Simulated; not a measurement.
## ZnSe (P6_3mc), two-dimensional strain map

The calculation used an electronic-structure code, DFT LDA, scalar-relativistic, plane waves, PAW. The runs took a 420 eV cutoff, a Γ-centred 9×9×4 mesh and Gaussian smearing (0.05 eV). No spin polarisation. Energies are free energies at this smearing, counted from the undisturbed cell; pressure is positive in compression.

The undisturbed cell (as given, not relaxed at this level; it stands at -2.2 GPa; this wurtzite form isn't the usual structure):

```xyz
4
Lattice="3.9800 0.0000 0.0000 -1.9900 3.4468 0.0000 0.0000 0.0000 6.5300" Properties=species:S:1:pos:R:3 pbc="T T T"
Zn    0.0000    2.2979    0.0000
Zn    1.9900    1.1489    3.2650
Se    0.0000    2.2979    2.5141
Se    1.9900    1.1489    5.7791
```

The cell is strained by p along both x and y and by q along z, fractional coordinates fixed. Points are written (p, q).

Energy above the undisturbed cell in meV/atom (a dash: not computed):

```
 p \ q  -0.050  -0.025  0.000  0.025  0.050
-0.050    70.6    53.2   49.6   56.4   71.1
-0.025    15.0       –    4.9      –   36.3
 0.000     0.4    -6.4    0.0      –   39.8
 0.050    58.6       –   74.9      –  128.9
```

Pressure in GPa:

```
 p \ q  -0.050  -0.025  0.000  0.025  0.050
-0.050    11.2     8.6    6.6    4.9    3.6
-0.025     5.4       –    1.5      –   -1.0
 0.000     1.1    -0.8   -2.2      –   -4.3
 0.050    -4.4       –   -7.0      –   -8.5
```

Gap on the k-mesh in eV:

```
 p \ q  -0.050  -0.025  0.000  0.025  0.050
-0.050    1.88    1.70   1.51   1.34   1.17
-0.025    1.57       –   1.38      –   1.10
 0.000    1.30    1.22   1.17      –   0.97
 0.050    0.87       –   0.68      –   0.59
```

Run times: 15 of the runs behind this (LDA single point; inputs of 4 atoms) needed 4.3 to 7.5 s of wall time each (median 5.7 s), on one thread (processor not recorded). Launch command: `dft run input.yaml --threads 1 --pin off --max-ram 1228MiB --backend cpu --events-out ev --progress --plain --runs-dir out`. The program was a development build.
